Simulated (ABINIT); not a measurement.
# LaAs (Fm-3m) in ABINIT: single point with LDA

Aim: the single point of LaAs with LDA.

All numbers are computed with ABINIT 10.8.3 (patched build); they aren't measurements. Logs are shortened: lines on timing, memory, paths and dates and some standing lists are left out, and cuts for length are marked. The log counts tension as positive stress, the text compression.

### 1 Starting point

The structure is cubic, space group Fm-3m (No. 225). The conventional cell has a = 6.151 Å, b = 6.151 Å, c = 6.151 Å, α = 90.00°, β = 90.00°, γ = 90.00°. Around La (site symmetry m-3m) lie 6 As at 3.08 Å. Around As (site symmetry m-3m) lie 6 La at 3.08 Å.

### 2 Single point, LDA

The input, run.abi:

```
pp_dirpath "./"
pseudos "La_sc.hgh, As.hgh"

acell 3*1.0
rprim
     0.0000000000     5.8118526963     5.8118526963
     5.8118526963     0.0000000000     5.8118526963
     5.8118526963     5.8118526963     0.0000000000
ntypat 2
znucl 57 33
natom 2
typat 1 2
xred
     0.5000000000     0.5000000000     0.5000000000
     0.0000000000     0.0000000000     0.0000000000

ecut 1115.666836 eV

kptopt 1
ngkpt 6 6 6
nshiftk 1
shiftk 0.0 0.0 0.0

ixc 7

nband 15
occopt 3
tsmear 0.05 eV

nstep 100
tolvrs 1.0e-10

iomode 3
prtwf 0
prtden 0
prteig 0
prtebands 0
```

Potentials or basis: HGH LDA semicore.

On the command line:

```bash
> abinit run.abi > log 2>&1
```

run.abo:

```text
.Version 10.8.3 of ABINIT
 Symmetries : space group Fm -3 m (#225); Bravais cF (face-center cubic)
================================================================================
 Values of the parameters that define the memory need of the present run
     intxc =       0    ionmov =       0      iscf =       7    lmnmax =       7
     lnmax =       7     mgfft =      48  mpssoang =       4    mqgrid =    3001
     natom =       2  nloc_mem =       1    nspden =       1   nspinor =       1
    nsppol =       1      nsym =      48    n1xccc =       0    ntypat =       2
    occopt =       3   xclevel =       1
       mpw =        4944          nfft =      110592          nkpt =          16
================================================================================
================================================================================

--------------------------------------------------------------------------------
------------- Echo of variables that govern the present computation ------------
--------------------------------------------------------------------------------
 -outvars: echo values of preprocessed input variables --------
            acell      1.0000000000E+00  1.0000000000E+00  1.0000000000E+00 Bohr
              amu      1.38905500E+02  7.49215900E+01
             ecut      4.10000000E+01 Hartree
              ixc           7
         kptrlatt        6    0    0      0    6    0      0    0    6
          kptrlen      4.93152054E+01
            natom           2
            nband          15
            ngfft          48      48      48
             nkpt          16
            nstep         100
             nsym          48
           ntypat           2
           occopt           3
           prtden           0
        prtebands           0
           prteig           0
            prtwf           0
            rprim      0.0000000000E+00  5.8118526963E+00  5.8118526963E+00
                       5.8118526963E+00  0.0000000000E+00  5.8118526963E+00
                       5.8118526963E+00  5.8118526963E+00  0.0000000000E+00
          spgroup         225
           tolvrs      1.00000000E-10
           tsmear      1.83746611E-03 Hartree
            typat      1  2
           xangst      3.0754999979E+00  3.0754999979E+00  3.0754999979E+00
                       0.0000000000E+00  0.0000000000E+00  0.0000000000E+00
            xcart      5.8118526963E+00  5.8118526963E+00  5.8118526963E+00
                       0.0000000000E+00  0.0000000000E+00  0.0000000000E+00
             xred      5.0000000000E-01  5.0000000000E-01  5.0000000000E-01
                       0.0000000000E+00  0.0000000000E+00  0.0000000000E+00
            znucl       57.00000   33.00000

================================================================================

 chkinp: Checking input parameters for consistency.

================================================================================
== DATASET  1 ==================================================================

--- !DatasetInfo
iteration_state: {dtset: 1, }
dimensions: {natom: 2, nkpt: 16, mband: 15, nsppol: 1, nspinor: 1, nspden: 1, mpw: 4944, }
cutoff_energies: {ecut:  41.0, pawecutdg:  -1.0, }
electrons: {nelect:   1.60000000E+01, charge:   0.00000000E+00, occopt:   3.00000000E+00, tsmear:   1.83746611E-03, }
meta: {optdriver: 0, ionmov: 0, optcell: 0, iscf: 7, paral_kgb: 0, }
...

 Exchange-correlation functional for the present dataset will be:
  LDA: Perdew-Wang 92 LSD fit to Ceperley-Alder data - ixc=7
  J.P.Perdew and Y.Wang, PRB 45, 13244 (1992)

 Real(R)+Recip(G) space primitive vectors, cartesian coordinates (Bohr,Bohr^-1):
 R(1)=  0.0000000  5.8118527  5.8118527  G(1)= -0.0860311  0.0860311  0.0860311
 R(2)=  5.8118527  0.0000000  5.8118527  G(2)=  0.0860311 -0.0860311  0.0860311
 R(3)=  5.8118527  5.8118527  0.0000000  G(3)=  0.0860311  0.0860311 -0.0860311
 Unit cell volume ucvol=  3.9262124E+02 bohr^3
 Angles (23,13,12)=  6.00000000E+01  6.00000000E+01  6.00000000E+01 degrees

 getcut: wavevector=  0.0000  0.0000  0.0000  ngfft=  48  48  48
         ecut(hartree)=     41.000   => boxcut(ratio)=   2.02607

--- Pseudopotential description ------------------------------------------------
- pspini: atom type   1  psp file is ./La_sc.hgh
    3    1    3    0      2001   0.00000      pspcod,pspxc,lmax,lloc,mmax,r2well

 pspatm : COMMENT -
  the projectors are not normalized,
  so that the KB energies are not consistent with
  definition in PRB44, 8503 (1991).
  However, this does not influence the results obtained hereafter.

- pspini: atom type   2  psp file is ./As.hgh
    3    1    2    0      2001   0.00000      pspcod,pspxc,lmax,lloc,mmax,r2well

 pspatm : COMMENT -
  the projectors are not normalized,
  so that the KB energies are not consistent with
  definition in PRB44, 8503 (1991).
  However, this does not influence the results obtained hereafter.

   1.04996368E+03                                ecore*ucvol(ha*bohr**3)
--------------------------------------------------------------------------------

================================================================================

--- !BeginCycle
iteration_state: {dtset: 1, }
solver: {iscf: 7, nstep: 100, nline: 4, wfoptalg: 0, }
tolerances: {tolvrs: 1.00E-10, }
...

     iter   Etot(hartree)      deltaE(h)  residm     vres2
 ETOT  1  -37.847992302982    -3.785E+01 1.006E-01 4.995E+03
 ETOT  2  -38.223973625414    -3.760E-01 1.399E-01 1.409E+02
 ETOT  3  -38.239045850774    -1.507E-02 2.187E-02 1.147E+01
 ETOT  4  -38.240451249251    -1.405E-03 2.613E-02 2.751E-01
 ETOT  5  -38.240637765848    -1.865E-04 8.042E-03 4.618E-02
 ETOT  6  -38.240687475677    -4.971E-05 1.288E-02 5.872E-02
 ETOT  7  -38.240709949491    -2.247E-05 5.146E-03 3.515E-03
 ETOT  8  -38.240716083856    -6.134E-06 2.537E-03 1.864E-03
 ETOT  9  -38.240718320563    -2.237E-06 2.477E-03 3.050E-04
 ETOT 10  -38.240719095590    -7.750E-07 2.324E-03 1.469E-04
[... 8 lines left out ...]
 ETOT 19  -38.240719563310    -1.595E-10 1.002E-03 5.570E-07
 ETOT 20  -38.240719563456    -1.462E-10 4.989E-04 1.268E-07
 ETOT 21  -38.240719563490    -3.414E-11 4.386E-04 1.480E-07
 ETOT 22  -38.240719563520    -2.951E-11 3.645E-04 1.479E-08
 ETOT 23  -38.240719563523    -3.006E-12 4.000E-04 5.266E-08
 ETOT 24  -38.240719563531    -8.484E-12 3.467E-04 1.873E-09
 ETOT 25  -38.240719563535    -3.752E-12 3.873E-04 1.564E-10
 ETOT 26  -38.240719563536    -1.265E-12 3.443E-04 5.880E-10
 ETOT 27  -38.240719563536     7.390E-13 3.848E-04 2.614E-10
 ETOT 28  -38.240719563535     3.624E-13 3.479E-04 7.307E-12

 At SCF step   28       vres2   =  7.31E-12 < tolvrs=  1.00E-10 =>converged.

 Cartesian components of stress tensor (hartree/bohr^3)
  sigma(1 1)=  1.26906212E-04  sigma(3 2)=  0.00000000E+00
  sigma(2 2)=  1.26906212E-04  sigma(3 1)=  0.00000000E+00
  sigma(3 3)=  1.26906212E-04  sigma(2 1)=  0.00000000E+00

--- !ResultsGS
iteration_state: {dtset: 1, }
comment   : Summary of ground state results
lattice_vectors:
- [  0.0000000,   5.8118527,   5.8118527, ]
- [  5.8118527,   0.0000000,   5.8118527, ]
- [  5.8118527,   5.8118527,   0.0000000, ]
lattice_lengths: [   8.21920,    8.21920,    8.21920, ]
lattice_angles: [ 60.000,  60.000,  60.000, ] # degrees, (23, 13, 12)
lattice_volume:   3.9262124E+02
convergence: {deltae:  3.624E-13, res2:  7.307E-12, residm:  3.479E-04, diffor: null, }
etotal    :  -3.82407196E+01
entropy   :   0.00000000E+00
fermie    :   1.54195912E-01
cartesian_stress_tensor: # hartree/bohr^3
- [  1.26906212E-04,   0.00000000E+00,   0.00000000E+00, ]
- [  0.00000000E+00,   1.26906212E-04,   0.00000000E+00, ]
- [  0.00000000E+00,   0.00000000E+00,   1.26906212E-04, ]
pressure_GPa:  -3.7337E+00
xred      :
- [  5.0000E-01,   5.0000E-01,   5.0000E-01, La]
- [  0.0000E+00,   0.0000E+00,   0.0000E+00, As]
cartesian_forces: # hartree/bohr
- [ -0.00000000E+00,  -0.00000000E+00,  -0.00000000E+00, ]
- [ -0.00000000E+00,  -0.00000000E+00,  -0.00000000E+00, ]
force_length_stats: {min:   0.00000000E+00, max:   0.00000000E+00, mean:   0.00000000E+00, }
...

 Integrated electronic density in atomic spheres:
 ------------------------------------------------
 Atom  Sphere_radius  Integrated_density
    1        2.00000          6.01830177
    2        2.00000          2.46084829
================================================================================

 ----iterations are completed or convergence reached----

 Mean square residual over all n,k,spin=   65.758E-07; max=  34.792E-05
 reduced coordinates (array xred) for    2 atoms
       0.500000000000      0.500000000000      0.500000000000
       0.000000000000      0.000000000000      0.000000000000
 rms dE/dt=  0.0000E+00; max dE/dt=  0.0000E+00; dE/dt below (all hartree)
    1       0.000000000000      0.000000000000      0.000000000000
    2       0.000000000000      0.000000000000      0.000000000000

 cartesian coordinates (angstrom) at end:
    1      3.07549999792066     3.07549999792066     3.07549999792066
    2      0.00000000000000     0.00000000000000     0.00000000000000

 cartesian forces (hartree/bohr) at end:
    1     -0.00000000000000    -0.00000000000000    -0.00000000000000
    2     -0.00000000000000    -0.00000000000000    -0.00000000000000
 frms,max,avg= 0.0000000E+00 0.0000000E+00   0.000E+00  0.000E+00  0.000E+00 h/b

 cartesian forces (eV/Angstrom) at end:
    1     -0.00000000000000    -0.00000000000000    -0.00000000000000
    2     -0.00000000000000    -0.00000000000000    -0.00000000000000
 frms,max,avg= 0.0000000E+00 0.0000000E+00   0.000E+00  0.000E+00  0.000E+00 e/A
 length scales=  1.000000000000  1.000000000000  1.000000000000 bohr
              =  0.529177210544  0.529177210544  0.529177210544 angstroms
 Fermi (or HOMO) energy (hartree) =   0.15420   Average Vxc (hartree)=  -0.35306
 Eigenvalues (hartree) for nkpt=  16  k points:
 kpt#   1, nband= 15, wtk=  0.00463, kpt=  0.0000  0.0000  0.0000 (reduced coord)
  -1.05899   -0.43065   -0.43065   -0.43065   -0.21274    0.16646    0.16646    0.16646
   0.20895    0.20895    0.20895    0.24221    0.24221    0.27812    0.33221
      occupation numbers for kpt#   1
   2.00000    2.00000    2.00000    2.00000    2.00000    0.00252    0.00252    0.00252
   0.00000    0.00000    0.00000    0.00000    0.00000    0.00000    0.00000
 prteigrs : prtvol=0 or 1, do not print more k-points.

--- !EnergyTerms
iteration_state     : {dtset: 1, }
comment             : Components of total free energy in Hartree
kinetic             :  1.07615269140726E+01
hartree             :  4.26515880875427E+00
xc                  : -5.91288584065440E+00
Ewald energy        : -3.39504681810114E+01
psp_core            :  2.67424065871815E+00
local_psp           : -1.64407985064595E+01
non_local_psp       :  3.62678675058694E-01
internal            : -3.82405474715215E+01
'-kT*entropy'       : -1.72092013763875E-04
total_energy        : -3.82407195635353E+01
total_energy_eV     : -1.04058299036760E+03
band_energy         : -4.51326050753564E+00
...

 Cartesian components of stress tensor (hartree/bohr^3)
  sigma(1 1)=  1.26906212E-04  sigma(3 2)=  0.00000000E+00
  sigma(2 2)=  1.26906212E-04  sigma(3 1)=  0.00000000E+00
  sigma(3 3)=  1.26906212E-04  sigma(2 1)=  0.00000000E+00

-Cartesian components of stress tensor (GPa)         [Pressure= -3.7337E+00 GPa]
- sigma(1 1)=  3.73370966E+00  sigma(3 2)=  0.00000000E+00
- sigma(2 2)=  3.73370966E+00  sigma(3 1)=  0.00000000E+00
- sigma(3 3)=  3.73370966E+00  sigma(2 1)=  0.00000000E+00

== END DATASET(S) ==============================================================
================================================================================

 -outvars: echo values of variables after computation  --------
            acell      1.0000000000E+00  1.0000000000E+00  1.0000000000E+00 Bohr
           etotal     -3.8240719564E+01
            fcart     -0.0000000000E+00 -0.0000000000E+00 -0.0000000000E+00
                      -0.0000000000E+00 -0.0000000000E+00 -0.0000000000E+00
            rprim      0.0000000000E+00  5.8118526963E+00  5.8118526963E+00
                       5.8118526963E+00  0.0000000000E+00  5.8118526963E+00
                       5.8118526963E+00  5.8118526963E+00  0.0000000000E+00
           strten      1.2690621180E-04  1.2690621180E-04  1.2690621180E-04
                       0.0000000000E+00  0.0000000000E+00  0.0000000000E+00
           xangst      3.0754999979E+00  3.0754999979E+00  3.0754999979E+00
                       0.0000000000E+00  0.0000000000E+00  0.0000000000E+00
             xred      5.0000000000E-01  5.0000000000E-01  5.0000000000E-01
                       0.0000000000E+00  0.0000000000E+00  0.0000000000E+00
 Calculation completed.
```

Wall time 1.9 min (1 thread of AMD EPYC 7R43 (Zen 3), shared host); peak memory 0.09 GiB.

Results:

```
Free energy                                           : -1040.5830 eV
Pressure                                              : -3.7 GPa
Band gap on the k mesh                                : none (metal or under the smearing width)
Valence electrons inside the program's atomic spheres : La 6.02; As 2.46
```

Levels at points of the mesh, in eV from the Fermi level:
```
           k point  band 4  band 5  band 6  band 7  band 8  band 9  band 10  band 11  band 12  band 13
(0.00, 0.00, 0.00)  -15.91   -9.98    0.33    0.33    0.33    1.49     1.49     1.49     2.40     2.40
(0.50, 0.00, 0.00)  -15.95   -8.68   -3.26   -1.78   -1.78    3.65     3.97     3.97     4.37     5.41
(0.50, 0.50, 0.00)  -16.07   -9.62   -1.18   -0.28   -0.10   -0.10     3.53     4.89     4.89     5.20
```

Caveat: HGH potentials are hard and often keep d shells in the core, so these values are rough.
